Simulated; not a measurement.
# Rb2SnH12N6: field gradients at two levels of theory

Cell: a Materials Project structure (computed, not necessarily an observed phase), taken as it stands.

Space group P-3 (No. 147); a = 6.7930, c = 5.7173 Å, γ = 120.00°.

```
site  Wyckoff  site symmetry       x       y       z
  Rb       2d            3..  0.6667  0.3333  0.7950
  Sn       1a           -3..  0.0000  0.0000  0.0000
  H4       6g              1  0.2654  0.4151  0.7831
 H10       6g              1  0.0546  0.2550  0.6111
   N       6g              1  0.0923  0.3055  0.7823
```

One atom of each set is listed.

First run. The numbers come from a DFT calculation (PBE, plane waves and PAW, scalar-relativistic, 420 eV cutoff, Γ-centred 5×5×5 k-points, Fermi–Dirac smearing 0.02 eV).

```
site  V_zz (10²¹ V/m²)     η
  Rb              6.00  0.00
  Sn             -2.06  0.00
  H4              3.49  0.10
 H10              3.63  0.10
   N             -6.35  0.62
```

Second run. The same atoms and settings, except that the functional is r2SCAN and the cutoff is 500 eV.

(1) Given the first result, estimate the second.

Answers

(1) 

```tsv
site	V_zz	η	change of V_zz
Rb	6.13	0.00	+0.13
Sn	-1.87	0.00	+0.19
H4	3.45	0.11	-0.04
H10	3.60	0.11	-0.03
N	-6.66	0.63	-0.31
```

The largest change of V_zz is on N, from -6.35 to -6.66. In per cent, |V_zz| changes by +2 on Rb, -9 on Sn, -1 on H, +5 on N (all sites that start above 0.5). Isomer shifts (Sn against SnO₂, from the density at the nucleus and a line fitted to measured compounds for each functional; the lines scatter by about 0.1 mm/s, so smaller changes between functionals mean little): Sn 0.41 → 0.44 mm/s.

Without spin–orbit coupling (the program notes it for Rb and Sn) the gradients can shift by some per cent, and by up to a factor of two, as the program warns.
For the second run: The largest force is 0.4 eV/Å, so the atoms aren't at the calculated equilibrium and relaxing them would move these values. With these PAW files V_zz is typically within 2 to 3 % of all-electron values, but misses above 10 % occur on Sn.

Time and hardware: of two timed runs behind this (inputs of 21 atoms), the shorter took 26 s of wall time and the longer 53 s, on one thread of Intel Xeon Platinum 8259CL (Skylake/Cascade Lake). Launch command: `dft run input.yaml --threads 1 --pin off --max-ram 2560MiB --backend cpu --events-out ev --progress --plain --runs-dir out`. The hosts were shared, and the program was a development build.
